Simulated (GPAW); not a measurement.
Crystal: TiTeSe.

```
Te Se Ti
1.0
     3.68513    0.00000    0.00000
    -1.84256    3.19141    0.00000
     0.00000    0.00000    6.63475
Te Se Ti
1 1 1
Cartesian
  1.8426 1.0638 1.6698
  0.0000 2.1276 5.1062
  0.0000 0.0000 6.4935
```

The cell comes from a database or a generator and needn't be the stable form of this composition.

Program: GPAW 26.7.0. Alike in all runs: no spin polarisation; cell as given; cutoff (eV) 600; smearing fermi-dirac 0.05 eV.

Problem. Order these runs on this cell by their pressure, lowest first.
A. level PBEsol; potentials or basis PAW data sets generated in the run's folder for this functional, pw; k mesh 8 × 8 × 4
B. level LDA; potentials or basis the program's PAW data sets (release 1.2.1) made for this functional, pw; k mesh 7 × 7 × 4; band path GMKGALHA,LM,KH; band points 60
C. level r2SCAN; potentials or basis GPAW PAW data sets (gpaw-data 1.2.1), pw; k mesh 7 × 7 × 4; band path GMKGALHA,LM,KH; band points 60

Solution. B (-4.8 GPa), A (-2.8 GPa), C (-0.3 GPa).

Caveats: this functional lacks dispersion, which binds the layers, so the pressure and a relaxed spacing across them are unreliable (some runs); the PAW data sets were made with another functional, which shifts forces and pressure a little (some runs).

Not every run made on this cell is shown here.

Wall-clock times with 3 atoms in the input: PBEsol single point, 41 s; LDA band structure, 76 s; r2SCAN band structure, 4.3 min. They ran on one thread of Arm Neoverse V2. This isn't a like-for-like benchmark. The hosts were shared with other jobs, which can slow a run.
